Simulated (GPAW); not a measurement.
SnS2 (Berndtite-2T):

```
CELL_PARAMETERS angstrom
3.63900 0.00000 0.00000
-1.81950 3.15147 0.00000
0.00000 0.00000 5.86800
ATOMIC_POSITIONS crystal
Sn 0.00000 0.00000 0.00000
S 0.66667 0.33333 0.75000
S 0.33333 0.66667 0.25000
```

- Program: GPAW 26.7.0
- Task: relaxation of cell and atoms
- Functional: M06-L
- Potentials or basis: GPAW PAW data sets (gpaw-data 1.2.1)
- Cutoff: 600 eV
- Basis: pw
- k mesh: 6 × 6 × 3
- Occupations: fermi-dirac, width 0.05 eV
- Spin: no spin polarisation

At the start: pressure 0.4 GPa; volume 22.43 Å³/atom.

**Question.** How do energy, volume and symmetry change on relaxing?

**Answer.** Over 11 steps the energy falls by 2.1 meV/atom and the volume is 22.89 Å³/atom (+2.0 %); space group P-3m1 (No. 164, to 0.05 Å).

Step by step:
| step | energy change (eV) | largest force (eV/Å) | pressure (GPa) | volume (Å³) |
| --- | --- | --- | --- | --- |
| 1 | 0.0000 | 0.1449 | 0.37 | 67.30 |
| 2 | -0.0009 | 0.1230 | 0.40 | 67.35 |
| 3 | -0.0045 | 0.0250 | 0.48 | 67.82 |
| 4 | -0.0048 | 0.0253 | 0.39 | 67.93 |
| 5 | -0.0055 | 0.0007 | 0.05 | 68.26 |
| 6 | -0.0056 | 0.0113 | -0.01 | 68.29 |
| 7 | -0.0057 | 0.0237 | -0.06 | 68.34 |
| 8 | -0.0058 | 0.0339 | -0.11 | 68.41 |
| 9 | -0.0061 | 0.0365 | -0.13 | 68.53 |
| 10 | -0.0063 | 0.0228 | -0.09 | 68.63 |
| 11 | -0.0064 | 0.0059 | -0.02 | 68.66 |

Final structure:
```
Sn S
1.0
     3.65951    0.00000    0.00000
    -1.82975    3.16923    0.00000
     0.00000    0.00000    5.92025
Sn S
1 2
Direct
  0.00000 0.00000 0.00000
  0.66667 0.33333 0.75486
  0.33333 0.66667 0.24514
```

Caveat: the real-space grid changes only in steps as the cell moves; the PAW data sets were made with another functional, which shifts forces and pressure a little.

Cost: the M06-L cell relaxation behind this (3 atoms in its input) took 28 min of wall time on one thread of AMD EPYC 7B13 (Zen 3). The host was shared, so the time is rough.
